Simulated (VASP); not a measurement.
Input of a VASP 6.6.1 run:

INCAR

```
SYSTEM = Ru
  PREC = Accurate
  ENCUT = 520
  EDIFF = 1E-7
  ISMEAR = 0
  SIGMA = 0.15
  LREAL = .FALSE.
  LASPH = .TRUE.
  NELM = 60
  ALGO = Fast
  ISIF = 2
  LWAVE = .FALSE.
  LCHARG = .FALSE.
  GGA = PE
  NBANDS = 13
```

Contents of KPOINTS:

```
regular mesh
0
G
  22 22 22
  0 0 0
```

File POSCAR:

```
Ru
1.0
    0.0000000000      2.0537644044      1.5080792022
    2.0537644044      0.0000000000      1.5080792022
    2.0537644044      2.0537644044      0.0000000000
Ru
1
Direct
    0.0000000000      0.0000000000      0.0000000000
```

Potentials or basis: VASP PAW PBE potentials, release 64 (Ru_pv).

Run with:

```sh
$ cat potpaw_PBE.64/Ru_pv/POTCAR > POTCAR
$ mpirun -np 1 vasp_std > vasp.out
```

Problem. Estimate the pressure.

Solution. 40.9 GPa.

Problem. Predict the band gap on the k mesh.

Solution. None (metal or under the smearing width).

Stress tensor (GPa, compression positive):
```
34.09  0.00  0.00
 0.00 34.09  0.00
 0.00  0.00 54.62
```

Caveat: the pressure on the cell as given is tens of GPa.

Time and hardware: the PBE single point behind this took 1.8 min on one MPI rank of Intel Xeon Platinum 8259CL (Skylake/Cascade Lake). The host was shared with other jobs.
